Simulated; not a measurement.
# Zr₂Cu: computed DOS

```cif
data_structure
_symmetry_space_group_name_H-M 'I4/mmm'
_symmetry_Int_Tables_number 139
_cell_length_a 3.2217
_cell_length_b 3.2217
_cell_length_c 11.1782
_cell_angle_alpha 90.000
_cell_angle_beta 90.000
_cell_angle_gamma 90.000
_cell_volume 116.02
loop_
_atom_site_label
_atom_site_type_symbol
_atom_site_symmetry_multiplicity
_atom_site_Wyckoff_symbol
_atom_site_fract_x
_atom_site_fract_y
_atom_site_fract_z
_atom_site_occupancy
Zr1 Zr 4 e 0.00000 0.00000 0.34627 1
Cu1 Cu 2 a 0.00000 0.00000 0.00000 1
```

The runs use the primitive cell with vectors (-1.611, 1.611, 5.589), (1.611, -1.611, 5.589), (1.611, 1.611, -5.589) Å, to which the k mesh refers.

The cell is the one relaxed in the Materials Project (mp-193), not relaxed further here; entries there can be hypothetical.

Spin polarisation is left out, and whether a magnetic state lies lower isn't shown here.

These are results of DFT, r2SCAN, all-electron LAPW, scalar-relativistic, not measurements.

Settings: a Γ-centred 16×16×16 k mesh, Fermi–Dirac smearing of 0.08 eV, basis error target 1 meV/atom, no spin polarisation.

(1) Which of the resolved shells contributes most within 0.3 eV of the Fermi level?

(2) Where is the centre of the filled Zr 4d states between -14 eV and the top of the filled states?

(3) Tabulate the density of states.

Answers

(1) Zr 4d, with 69 % of all states there; Zr 5s follows with 8 %.

(2) -1.79 eV from the Fermi level.

(3) States per eV and cell, averaged over 0.6 eV, from -7.0 to 2.4 eV, with energies (bin centres) from the Fermi level; empty bins are left out. The partial columns, the largest 3 alone, are projections on Löwdin-orthogonalised atomic shells (those that the program's projection atoms carry: the occupied ones and, for some elements, an empty d or f shell; other empty shells have no column), summed over atoms of an element. Weights on diffuse s and p shells depend on that basis and aren't pure angular character.
```tsv
E (eV)	total	Zr 4d	Cu 3d	Zr 5s
-6.8	0.15	0.00	0.00	0.08
-6.2	0.35	0.01	0.00	0.17
-5.6	0.49	0.05	0.01	0.19
-5.0	0.74	0.16	0.08	0.19
-4.4	1.42	0.44	0.40	0.22
-3.8	8.65	1.11	6.90	0.44
-3.2	7.70	0.60	6.78	0.19
-2.6	1.65	0.58	0.69	0.26
-2.0	2.34	1.27	0.51	0.39
-1.4	3.04	2.24	0.35	0.24
-0.8	3.92	3.13	0.30	0.16
-0.2	1.42	1.02	0.07	0.10
0.4	3.20	2.37	0.13	0.20
1.0	2.42	2.05	0.05	0.08
1.6	4.51	4.15	0.11	0.07
2.2	2.37	2.05	0.08	0.08
```

Run time: the run behind this (3 atoms in its input) took 3.6 min on one thread (processor not recorded). Launch command: `dft run input.yaml --threads 1 --pin off --max-ram 4096MiB --backend cpu --events-out ev --progress --plain --runs-dir out`. The program was a development build.
